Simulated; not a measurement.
**Elastic constants of InGaN2 at 3 GPa (stress–strain coefficients): input and output**

The calculation used DFT LDA, scalar-relativistic, plane waves, PAW.

Launched with:
```bash
dft run input.yaml --threads 1 --pin off --max-ram 3072MiB --backend cpu --events-out ev --progress --plain --runs-dir out
```

Input (bare energies are in eV):
```yaml
crystal:
  lattice:
    - [3.2991597649, 0.0, 0.0]
    - [-1.6495798824, 2.8571561676, 0.0]
    - [0.0, 0.0, 5.4279871695]
  atoms:
    - { symbol: In, position: [0.0, 0.0, 0.9960082316] }
    - { symbol: Ga, position: [0.6666666667, 0.3333333333, 0.4961718132] }
    - { symbol: "N", position: [0.6666666667, 0.3333333333, 0.1470014347] }
    - { symbol: "N", position: [0.0, 0.0, 0.6024175206] }
basis:
  ecutwfc: 420
kpoints:
  mp_grid: { grid: [12, 12, 8] }
hamiltonian:
  xc: lda
scf:
  occupations: { method: fixed }
output:
  forces: true
  stress: true
  eigenvalues: true
  polarization: {}
elastic:
  mode: relaxed_ion
  stencil: two_point
```

From the output:
```
--- Elastic constants: 3 strain directions × 2 members + reference (group order 6) ---
  dense FFT box of the reference and of every strained cell: 24×24×40
  strains applied: 11, 33, 23; error gains: componentwise 1.00 (the most a stress slope's error grows in a printed constant), spectral 1.41 (1 for all six strains in a standard setting)
  reference relaxed by the batch: 2 steps; max|allowed force component| 9.66e-5 eV/Å at the deck's positions, 2.21e-5 at the last accepted step, 2.21e-5 by the solve of record
  largest displacement 3.2e-6 Å; the constants are those of the deck's cell at these positions:
  atoms:
    - { symbol: In, position: [-3.7007268237135266e-17, 4.185516159575852e-23, 0.9960088269264993] }
    - { symbol: Ga, position: [0.6666666666666666, 0.3333333333333333, 0.4961715642865632] }
    - { symbol: N, position: [0.6666666666666666, 0.3333333333333333, 0.14700157450198312] }
    - { symbol: N, position: [-3.700756966388715e-17, -3.418394667164331e-23, 0.6024170343849544] }
  C = ∂σ_k/∂η_j (tension-positive GPa; Voigt order 11 22 33 23 13 12):
       278.527    128.114    114.304     -0.990     -0.000     -0.000
       128.114    278.527    114.304      0.990      0.000     -0.000
       114.257    114.257    349.926     -0.000     -0.000     -0.000
        -0.999      0.999      0.000     61.541      0.000      0.000
        -0.000      0.000      0.000      0.000     61.541     -0.999
        -0.000      0.000      0.000      0.000     -0.990     75.206
  reference stress σ⁰ (GPa):     -2.999     -2.999     -2.999      0.000      0.000     -0.000
  C* (energy form; C + prestress term) asymmetry max|C*_kj − C*_jk| = 4.680e-2 GPa — a small one proves nothing (zero by symmetry where the batch's group is 432, −43m or m−3m); a large one is finite-difference/SCF noise where every solve ...
  moduli (Voigt/Reuss/Hill, GPa): K = 180.04/178.90/179.47   G = 76.34/73.10/74.72   E = 196.84   ν = 0.317
  mechanically stable: yes (min eigenvalue of sym C = 61.47 GPa)
  e, the proper piezoelectric tensor (elastic.mode: relaxed_ion; C/m²; rows x y z; Voigt order 11 22 33 23 13 12):
       0.00000   -0.00000   -0.00000   -0.00000    0.50620    0.51994
       0.51994   -0.51994   -0.00000    0.50620   -0.00000   -0.00000
       0.51334    0.51334   -0.94119    0.00000    0.00000   -0.00000
  ±, each entry's uncertainty from the finite density of the strings (C/m²), an estimate: the size of the correction for it that the entry includes:
       0.00000    0.00000    0.00000    0.00000    0.00086    0.00230
       0.00230    0.00230    0.00000    0.00086    0.00000    0.00000
       0.00178    0.00178    0.00197    0.00000    0.00000    0.00000
  the group's symmetry takes up to 1.1e-4 C/m² out of the measured responses: error of the strings' finite density and of the mesh across them, as far as it breaks the symmetry (raise kpoints.mp_grid and any string_points); the largest step ...
  strain η (Voigt 11):  stress-route row diagonal C_11 = 278.53 GPa, energy-path curvature d²(F+E_count+ΔE)/dδ²/Ω₀ = 278.43 GPa
         δ    σ_11 (GPa) F (eV) n_scf n_hpsi n_pw
    -2.000e-3      -3.5587       -9912.8197667       2   63300   1030   relax 5 steps, max|allowed force component| 8.78e-6 eV/Å
     2.000e-3      -2.4446       -9912.8236150       2   62768   1038   relax 5 steps, max|allowed force component| 4.23e-5 eV/Å
  strain η (Voigt 33):  stress-route row diagonal C_33 = 349.93 GPa, energy-path curvature d²(F+E_count+ΔE)/dδ²/Ω₀ = 349.41 GPa
         δ    σ_33 (GPa) F (eV) n_scf n_hpsi n_pw
    -2.000e-3      -3.7007       -9912.8197330       2   25851   1038   relax 7 steps, max|allowed force component| 2.73e-6 eV/Å
     2.000e-3      -2.3010       -9912.8235673       2   25878   1038   relax 7 steps, max|allowed force component| 3.44e-6 eV/Å
  strain η (Voigt 23):  stress-route row diagonal C_44 = 61.54 GPa, energy-path curvature d²(F+E_count+ΔE)/dδ²/Ω₀ = 62.97 GPa
         δ    σ_23 (GPa) F (eV) n_scf n_hpsi n_pw
    -2.000e-3      -0.1230       -9912.8218402       2   63438   1038   relax 5 steps, max|allowed force component| 3.37e-5 eV/Å
     2.000e-3       0.1231       -9912.8218397       2   63205   1038   relax 7 steps, max|allowed force component| 3.81e-6 eV/Å
--- Formal polarisation (Berry phase): one branch of a lattice of values; only differences between neighbouring runs are physical ---
  axis mesh electronic ionic p = total spread (rad) least overlap resolved gap  δp at fixed H ≤   (phases in cycles; p mod 1; gap in eV; gap and δp judge the states as solved, not the mesh's step, its ...
  b1    12×12×8         0.00000000    12.00000000    12.00000000      0.061601         0.8320        0.5200           9.8e-6
  b2    12×12×8         0.00000000     6.00000000     6.00000000      0.061601         0.8320        0.5200           9.8e-6
  b3    12×12×8        -0.90967763    23.14543813    22.23576050      0.356360         0.8640        0.5200           8.9e-6
  quantum along a1:   0.06448032 e/Å² =   103.308868 µC/cm²
  quantum along a2:   0.06448032 e/Å² =   103.308868 µC/cm²
  quantum along a3:   0.10608712 e/Å² =   169.970310 µC/cm²
  P = (  0.58032291,   0.33504959,   2.35892787) e/Å² = (  929.779811,   536.808624,  3779.419115) µC/cm²  (mod the quanta)
```

The run took 5.9 min on 1 thread of AMD EPYC 9R45 96-Core Processor (Zen 5) (shared host), peak memory 0.87 GiB.